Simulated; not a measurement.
**NMR crystallography of Ba3V2O8: given against relaxed positions**

Start: a COD entry, taken as it stands.

```cif
data_Ba3V2O8
_symmetry_space_group_name_H-M 'R-3m:H'
_symmetry_Int_Tables_number 166
_cell_length_a 5.7733
_cell_length_b 5.7733
_cell_length_c 21.3390
_cell_angle_alpha 90.000
_cell_angle_beta 90.000
_cell_angle_gamma 120.000
loop_
_atom_site_label
_atom_site_type_symbol
_atom_site_symmetry_multiplicity
_atom_site_Wyckoff_symbol
_atom_site_fract_x
_atom_site_fract_y
_atom_site_fract_z
Ba1 Ba 3 a 0.0000 0.0000 0.0000
Ba2 Ba 6 c 0.0000 0.0000 0.7949
V V 6 c 0.0000 0.0000 0.4073
O6 O 18 h 0.3233 0.1616 0.4345
O12 O 6 c 0.0000 0.0000 0.3282
```

One atom of each set is listed; the run and its k-mesh use a cell of 13 atoms with edges of 7.86, 7.86, 7.86 Å.

Level of theory: DFT, PBE, plane waves and PAW, scalar-relativistic, 420 eV cutoff, Γ-centred 5×5×5 k-points, Fermi–Dirac smearing 0.02 eV.

The largest force at the start is 0.65 eV/Å. Relaxing the ions at fixed cell moves them by 0.024 Å at most (atom 13, O) and 0.011 Å rms. End positions:

Ba1 (0.0000, 0.0000, 0.0000)
Ba2 (0.0000, 0.0000, 0.7947)
V (0.0000, 0.0000, 0.4070)
O6 (0.3244, 0.1622, 0.4344)
O12 (0.0000, 0.0000, 0.3271)

```json
{"site": "Ba1", "moved (Å)": "0.000", "first shell before": "6 O at 2.76 Å", "first shell after": "6 O at 2.75 Å", "V_zz before (10²¹ V/m²)": "-20.2", "η before": "0.00"}
{"site": "Ba2", "moved (Å)": "0.004", "first shell before": "10 O at 2.63–2.94 Å", "first shell after": "10 O at 2.60–2.94 Å", "V_zz before (10²¹ V/m²)": "-9.44", "η before": "0.00"}
{"site": "V", "moved (Å)": "0.006", "first shell before": "4 O at 1.69–1.72 Å", "first shell after": "4 O at 1.71–1.72 Å", "V_zz before (10²¹ V/m²)": "-1.12", "η before": "0.00"}
{"site": "O6", "moved (Å)": "0.007", "first shell before": "1 V at 1.72 Å", "first shell after": "1 V at 1.72 Å", "V_zz before (10²¹ V/m²)": "-1.81", "η before": "0.06"}
{"site": "O12", "moved (Å)": "0.024", "first shell before": "1 V at 1.69 Å", "first shell after": "1 V at 1.71 Å", "V_zz before (10²¹ V/m²)": "0.42", "η before": "0.00"}
```

Problem. What are V_zz and η after the relaxation?

Solution. 

| site | V_zz after | η after | change of V_zz |
| --- | --- | --- | --- |
| Ba1 | -20.3 | 0.00 | -0.10 |
| Ba2 | -10.18 | 0.00 | -0.74 |
| V | -0.92 | 0.00 | +0.20 |
| O6 | -1.74 | 0.15 | +0.07 |
| O12 | 0.59 | 0.00 | +0.17 |

The largest change of V_zz is on Ba2, from -9.44 to -10.18. In per cent, |V_zz| changes by 0 to +8 on Ba, -18 on V, -4 on O (all sites that start above 0.5).

Without spin–orbit coupling (the program notes it for Ba) the gradients can shift by some per cent, and by up to a factor of two, as the program warns.

Timing: of two timed runs behind this (inputs of 13 atoms), the shorter took 13 s of wall time and the longer 51 s, on one thread of Intel Xeon 6975P-C (Granite Rapids). Launch command: `dft run input.yaml --threads 1 --pin off --max-ram 2560MiB --backend cpu --events-out ev --progress --plain --runs-dir out`. The hosts were shared with other jobs. The program was a development build.
